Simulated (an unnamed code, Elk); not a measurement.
**YTe: computed DOS**

```
CELL_PARAMETERS angstrom
0.00000 3.08034 3.08034
3.08034 0.00000 3.08034
3.08034 3.08034 0.00000
ATOMIC_POSITIONS crystal
Y 0.00000 0.00000 0.00000
Te 0.50000 0.50000 0.50000
```

The cell is the one relaxed in the Materials Project (mp-1708), not relaxed further here; entries there can be hypothetical.

Spin polarisation is left out, and whether a magnetic state lies lower isn't shown here.

No spin–orbit coupling, which matters for the heavy atoms here.

Level of theory: Elk 11.2.3 with local patches, DFT, PBE, all-electron APW+lo, Dirac cores, scalar-relativistic bands.

Settings: a Γ-centred 8×8×8 k mesh, Fermi–Dirac smearing of 0.0544 eV, R·Kmax = 8 on the mean sphere radius, lmax = 10, no spin polarisation; the unnamed code's LAPW agrees with Elk's plain run of this crystal in finding no gap (where the two part, Elk's levels and gaps are left out).

Problem. Which of the resolved shells contributes most within 0.3 eV of the Fermi level?

Solution. Y d, with 38 % of all states there; Te p follows with 5 %.

Problem. Tabulate the density of states.

Solution. States per eV and cell, averaged over 0.6 eV, from -6.7 to 5.9 eV, with energies (bin centres) from the Fermi level; empty bins are left out. The partial columns, the largest 5 alone, are parts inside the muffin-tin spheres by angular momentum, or the part between the spheres (interstitial), summed over atoms of an element.
| E (eV) | total | interstitial | Y d | Te p | Te d | Y p |
| --- | --- | --- | --- | --- | --- | --- |
| -6.5 | 0.01 | 0.01 | 0.00 | 0.00 | 0.00 | 0.00 |
| -5.9 | 0.65 | 0.35 | 0.02 | 0.23 | 0.00 | 0.01 |
| -5.3 | 1.97 | 1.03 | 0.07 | 0.73 | 0.00 | 0.04 |
| -4.8 | 1.13 | 0.56 | 0.05 | 0.45 | 0.00 | 0.03 |
| -4.2 | 3.31 | 1.45 | 0.31 | 1.44 | 0.01 | 0.07 |
| -3.6 | 2.65 | 1.10 | 0.24 | 1.22 | 0.01 | 0.05 |
| -3.0 | 0.59 | 0.23 | 0.04 | 0.29 | 0.00 | 0.01 |
| -2.4 | 0.07 | 0.03 | 0.00 | 0.04 | 0.00 | 0.00 |
| -1.9 | 0.02 | 0.01 | 0.00 | 0.00 | 0.00 | 0.00 |
| -1.3 | 0.23 | 0.13 | 0.07 | 0.01 | 0.01 | 0.00 |
| -0.7 | 0.60 | 0.32 | 0.20 | 0.03 | 0.03 | 0.00 |
| -0.1 | 1.14 | 0.58 | 0.43 | 0.06 | 0.05 | 0.00 |
| 0.5 | 1.76 | 0.82 | 0.72 | 0.08 | 0.08 | 0.01 |
| 1.0 | 2.33 | 0.94 | 1.13 | 0.07 | 0.11 | 0.01 |
| 1.6 | 4.16 | 1.53 | 2.15 | 0.12 | 0.15 | 0.02 |
| 2.2 | 3.27 | 1.13 | 1.71 | 0.15 | 0.10 | 0.04 |
| 2.8 | 2.65 | 0.97 | 1.25 | 0.13 | 0.09 | 0.06 |
| 3.3 | 1.63 | 0.68 | 0.58 | 0.10 | 0.08 | 0.07 |
| 3.9 | 1.38 | 0.66 | 0.31 | 0.12 | 0.09 | 0.08 |
| 4.5 | 1.47 | 0.72 | 0.32 | 0.12 | 0.11 | 0.10 |
| 5.1 | 0.21 | 0.09 | 0.06 | 0.03 | 0.01 | 0.01 |
| 5.7 | 1.49 | 0.61 | 0.47 | 0.22 | 0.08 | 0.05 |

Wall time of the runs with 2 atoms in the input: unnamed code, 7.4 s on one thread (processor not recorded). Some hosts were shared, so the times are rough. The unnamed code was a development build.
